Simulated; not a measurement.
Write the native input for the program that does the following.

```
Task                : single point
Functional          : PBE
Potentials or basis : built-in PAW
Cutoff              : 420 eV (not typed: the program's choice for these potentials)
k mesh              : 7 × 7 × 7
Occupations         : gaussian, width 0.019 eV
Spin                : no spin polarisation
```

Crystal: In2Pt (Damiaoite).

```
Pt In
1.0
     0.00000    3.18200    3.18200
     3.18200    0.00000    3.18200
     3.18200    3.18200    0.00000
Pt In
1 2
Cartesian
  0.0000 0.0000 0.0000
  4.7730 4.7730 4.7730
  1.5910 1.5910 1.5910
```

One way to write it, as run:

input.yaml

```yaml
crystal:
  lattice:
    - [0.0, 3.182, 3.182]
    - [3.182, 0.0, 3.182]
    - [3.182, 3.182, 0.0]
  atoms:
    - { symbol: Pt, position: [0.0, 0.0, 0.0] }
    - { symbol: In, position: [0.75, 0.75, 0.75] }
    - { symbol: In, position: [0.25, 0.25, 0.25] }
hamiltonian:
  xc: pbe
  pseudopotentials: { kind: paw }
kpoints:
  mp_grid: { grid: [7, 7, 7] }
scf:
  occupations: { method: gaussian, width: 0.019 }
output:
  forces: true
  stress: true
  eigenvalues: true
```

Potentials or basis: built-in PAW.

Run with:

```sh
$ dft run input.yaml --threads 2 --pin off --max-ram 5632MiB --backend cpu --events-out ev --progress --plain --runs-dir out
```

It gave:

The pressure is 5.6 GPa and the band gap on the k mesh is none (metal or under the smearing width).

Wall time 1 s on 2 threads of Arm Neoverse V2 (shared host), peak memory 0.34 GiB.
